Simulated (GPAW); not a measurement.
# ZrO2 (P1) in GPAW: single point with PBE

Aim: the single point of ZrO2 with PBE.

Program: GPAW 26.7.0. These are calculated values, not measurements. Logs are shortened: lines on timing, memory, paths and dates and some standing lists are left out, and cuts for length are marked. The log counts tension as positive stress, the text compression.

## 1. The cell of the first run

The typed cell holds 6 atoms: a = 3.653 Å, b = 3.666 Å, c = 6.027 Å, α = 75.47°, β = 75.64°, γ = 58.69°.

## 2. Single point, PBE

File run.py:

```python
from ase.dft.bandgap import bandgap
from ase.io import read, write
from ase.units import GPa
from gpaw import GPAW, PW

atoms = read('POSCAR')

calc = GPAW(mode=PW(600),
            xc='PBE',
            kpts={'size': (5, 5, 3), 'gamma': True},
            occupations={'name': 'fermi-dirac', 'width': 0.05},
            nbands=43,
            maxiter=120,
            txt='gpaw.txt')
atoms.calc = calc
energy = atoms.get_potential_energy()
forces = atoms.get_forces()
stress = atoms.get_stress()
calc.write('gs.gpw')
write('result.traj', atoms)
print(f'Energy: {energy:.6f} eV')
print('Forces (eV/A):')
print(forces.round(4))
print('Stress (GPa):', (stress / GPa).round(3))
print('Fermi level:', round(calc.get_fermi_level(), 4), 'eV')
print(f'Gap: {bandgap(calc)[0]:.4f} eV, direct: {bandgap(calc, direct=True)[0]:.4f} eV')
```

File POSCAR:

```
ZrO2
1.0
   -0.1005033800     -2.6276995800     -2.5360762700
   -2.6371141800     -0.0919050300     -2.5446746200
    2.5062298200      2.5226102800     -4.8665598500
Zr O
2 4
Direct
    0.5038001100      0.4876747300      0.5160189100
    0.0001394400      0.0202298700      0.9884092400
    0.1321851500      0.1154783200      0.6181070600
    0.6182510400      0.6163540800      0.1336222800
    0.3945635700      0.3392730800      0.8700399700
    0.8510606800      0.9209899200      0.3738025500
```

Potentials or basis: GPAW PAW data sets (gpaw-data 1.2.1), pw.

Run with:

```
> OMP_NUM_THREADS=1 python run.py
```

gpaw.txt:

```text
__  _  _
 | _ |_)|_||  |
 |__||  | ||/\| - 26.7.0

Input parameters:
  mode=PW(ecut=600.0),
  kpts=MonkhorstPack(size=(5, 5, 3), gamma=True),
  maxiter=120,
  nbands=43,
  occupations=Occupations(name='fermi-dirac', width=0.05),
  xc=XC(name='PBE')

Diagonalizing LCAO Hamiltonian
Converting LCAO to pw mode

                O
                    Zr
        O
            Zr  O

       O

Atoms  # Å, Bohr magnetons
|   | symbol |         x |         y |         z |    initial magnetic moments |
|---|--------|-----------|-----------|-----------|-----------------------------|
| 0 |     Zr | -0.043426 | -0.066940 | -5.029886 | ( 0.0000,  0.0000,  0.0000) |
| 1 |     Zr |  2.423818 |  2.491146 | -4.861985 | ( 0.0000,  0.0000,  0.0000) |
| 2 |      O |  1.231304 |  1.201287 | -3.637141 | ( 0.0000,  0.0000,  0.0000) |
| 3 |      O | -1.352644 | -1.344147 | -3.786633 | ( 0.0000,  0.0000,  0.0000) |
| 4 |      O |  1.246163 |  1.126796 | -6.098084 | ( 0.0000,  0.0000,  0.0000) |
| 5 |      O | -1.577455 | -1.378017 | -6.321107 | ( 0.0000,  0.0000,  0.0000) |

Unit cell  # Å
| periodic |         x |         y |         z |  lengths |    angles |
|----------|-----------|-----------|-----------|----------|-----------|
|      yes | -0.100503 | -2.627700 | -2.536076 | 3.653298 | 75.471510 |
|      yes | -2.637114 | -0.091905 | -2.544675 | 3.665813 | 75.639215 |
|      yes |  2.506230 |  2.522610 | -4.866560 | 6.027284 | 58.687652 |

Number of symmetries: 1
Symmetry operations  # r_c * U_cc + t_c -> r_c
|   | kind |            matrix            |
|---|------|------------------------------|
| 0 |  E   |  1, 0, 0,  0, 1, 0,  0, 0, 1 |

BZ-sampling:
  Number of BZ points: 75
  Number of IBZ points: 38

  Monkhorst-Pack size: [5, 5, 3]
  Monkhorst-Pack shift: [0, 0, 0]

K-points  # in reciprocal-cell coordinates
|     |                                coordinates |     weight |
|-----|--------------------------------------------|------------|
|   0 | (  0.00000000,   0.00000000,   0.00000000) | 0.01333333 |
|   1 | (  0.00000000,   0.00000000,   0.33333333) | 0.02666667 |
|   2 | (  0.00000000,   0.20000000,  -0.33333333) | 0.02666667 |
|   3 | (  0.00000000,   0.20000000,   0.00000000) | 0.02666667 |
|   4 | (  0.00000000,   0.20000000,   0.33333333) | 0.02666667 |
|   5 | (  0.00000000,   0.40000000,  -0.33333333) | 0.02666667 |
|   6 | (  0.00000000,   0.40000000,   0.00000000) | 0.02666667 |
|   7 | (  0.00000000,   0.40000000,   0.33333333) | 0.02666667 |
|   8 | (  0.20000000,  -0.40000000,  -0.33333333) | 0.02666667 |
|   9 | (  0.20000000,  -0.40000000,   0.00000000) | 0.02666667 |
| ... |                                            |            |
|  37 | (  0.40000000,   0.40000000,   0.33333333) | 0.02666667 |

Plane wave coefficients: 2218
Cutoff: 600.0 eV

Spin-components: 1 (collinear spins)
Bands:           43
Projectors:      32
Spin-degeneracy: 2
Datatype:        complex128

Parallelization:
  kpt:    1
  domain: 1
  band:   1

Density:
  Valence electrons: 48.0
  Components: 1
  Grid points: [21 21 35]
  Charge: 0.0  # |e|

Potential:
  Grid points: [21 21 35]

species:
  Zr:
    name:    Zirconium
    Z:       40.0
    valence: 12
    core:    28
    charge:  0.0  # [|e|]
    compensation charges:
      type: gauss
      rc: 0.40  # [Å]
      lmax: 2
    cutoffs:
      filter: 2.39  # [Å]
      core: 1.59  # [Å]
    projectors
    | kind |    occ | energy [eV] | rcut [Å] |
    |------|--------|-------------|----------|
    |   4s |  2.000 |     -54.478 |    1.323 |
    |   5s |  2.000 |      -4.438 |    1.323 |
    |   4p |  6.000 |     -32.467 |    1.334 |
    |   5p |  0.000 |      -1.470 |    1.334 |
    |   4d |  2.000 |      -3.600 |    1.244 |
    |    d |        |      23.611 |    1.244 |

    Using partial waves for Zr as LCAO basis

  O:
    name:    Oxygen
    Z:       8.0
    valence: 6
    core:    2
    charge:  0.0  # [|e|]
    compensation charges:
      type: gauss
      rc: 0.21  # [Å]
      lmax: 2
    cutoffs:
      filter: 1.17  # [Å]
      core: 0.83  # [Å]
    projectors
    | kind |    occ | energy [eV] | rcut [Å] |
    |------|--------|-------------|----------|
    |   2s |  2.000 |     -23.961 |    0.688 |
    |   2p |  4.000 |      -9.029 |    0.598 |
    |    s |        |       3.251 |    0.688 |
    |    p |        |      18.182 |    0.598 |
    |    d |        |       0.000 |    0.619 |

    Using partial waves for O as LCAO basis

Reference energy: -203950.551675  # eV

eigensolver:
  PPCG
  Converge bands: occupied
  niter=2

density mixing:
  MSR1-Mixer
  Pratt-step length: 0.05
  Maximum mixing coefficient: 0.75
  Old densities: 10
  SVD Regularization: 0.005
  Good broyden scale: 1.0
  Trust region scale: 1.0
  Backstep threshold: 4.0
  History deletion threshold: 6.0
  Fourier metric: weight=20.0, sigma=0.015

occupation numbers:
  Fermi-Dirac:
    width: 0.0500  # eV

poisson solver:
  ecut: 4800.0  # eV

xc functional:
  name: PBE with 2 nearest neighbor stencil

convergence criteria:
- Maximum [total energy] change in last 3 cyles: 0.0005 eV / valence electron
- Maximum integral of absolute [dens]ity change: 0.0001 electrons / valence electron
- Maximum integral of absolute [eigenst]ate change: 4e-08 eV^2 / valence electron
maximum number of iterations: 120

SCF iterations
|iter     | |      energy | eigst |  dens |
|---------|-|-------------|-------|-------|
|iter:   1| |  -63.222954 | +0.22 |       |
|iter:   2| |  -60.877399 | -1.36 | -0.80 |
|iter:   3| |  -54.997752 | -0.56 | -0.86 |
|iter:   4| |  -54.987859 | -2.18 | -1.46 |
|iter:   5| |  -55.020765 | -2.44 | -1.70 |
|iter:   6| |  -55.002418 | -3.04 | -2.21 |
|iter:   7| |  -55.002126c| -4.48 | -2.84 |
|iter:   8| |  -55.002180c| -5.06 | -3.24 |
|iter:   9| |  -55.002171c| -5.68 | -3.54 |
|iter:  10| |  -55.002176c| -6.82 | -3.86 |
|iter:  11| |  -55.002176c| -7.76c| -4.51c|

Converged in 11 steps
Energy contributions relative to reference atoms: (reference = -203950.551675)

Energy contributions:
  Kinetic:          52.295104
  Coulomb:         -58.437656
  Zero:              0.920262
  External:          0.000000
  Xc:              -49.779885
  Entropy:          -0.000000
  Spinorbit:         0.000000
  ----------------------------
  Free energy:     -55.002176
  Extrapolated:    -55.002176

dipole moment: (16.736631, 18.963822, 0.442635)  # |e|*Ang

Fermi level: 9.511
Eigenvalues  # (at kpt = [0.000, 0.000, 0.000])
| band index |      eig [eV] | occ [0-2] |
|------------|---------------|-----------|
|          0 |       -40.104 |     2.000 |
|        ... |               |           |
|         16 |         3.950 |     2.000 |
|         17 |         5.358 |     2.000 |
|         18 |         5.693 |     2.000 |
|         19 |         6.355 |     2.000 |
|         20 |         6.517 |     2.000 |
|         21 |         7.477 |     2.000 |
[... 8 lines left out ...]
|         30 |        16.042 |     0.000 |
|         31 |        16.512 |     0.000 |
|        ... |               |           |
|         42 |        29.258 |     0.000 |

Gap: 3.107 eV
Transition (v -> c):
  (s=0, k=24, n=23, [0.40, -0.40, 0.00]) -> (s=0, k=0, n=24, [0.00, 0.00, 0.00])
Direct/indirect transitions are different
Direct gap: 3.408 eV
Transition at: (s=0, k=24, n=23, [0.40, -0.40, 0.00])

Forces  # eV/Ang
|        x |        y |        z |
|----------|----------|----------|
| -1.66706 | -1.34837 |  1.97561 |  # Zr   0
|  1.61553 |  1.15057 | -1.71824 |  # Zr   1
| -0.30160 |  0.68874 | -1.31474 |  # O    2
| -1.03208 | -1.04923 |  0.63448 |  # O    3
| -0.41911 |  0.97100 | -0.44521 |  # O    4
|  1.80439 | -0.41416 |  0.86881 |  # O    5

Stress tensor  # eV/Ang^3
|        x |        y |         z |
|----------|----------|-----------|
| 0.023705 | 0.010819 |  0.021888 |
| 0.010819 | 0.032664 |  0.020803 |
| 0.021888 | 0.020803 | -0.064061 |

# Writing to gs.gpw (mode='')
```

It took 93 s on 1 thread of Arm Neoverse V1, shared host; peak memory 0.23 GiB.

What came out:

* Free energy: -55.0022 eV
* Pressure: 0.4 GPa
* Largest force: 2.916 eV/Å
* Band gap on the k mesh: 3.11 eV, indirect (least direct gap 3.41 eV)

Forces in eV/Å, atoms in the order of the input:
```
Zr  -1.667 -1.348  1.976
Zr   1.616  1.151 -1.718
O   -0.302  0.689 -1.315
O   -1.032 -1.049  0.634
O   -0.419  0.971 -0.445
O    1.804 -0.414  0.869
```

Stress tensor (GPa, compression positive):
```
-3.80 -1.73 -3.51
-1.73 -5.23 -3.33
-3.51 -3.33 10.26
```

Caveat: the k mesh is coarse; the cutoff is short for stress and forces, so pressures can be off by a GPa or more; an odd mesh through Γ misses points on the zone boundary, where band edges often lie.
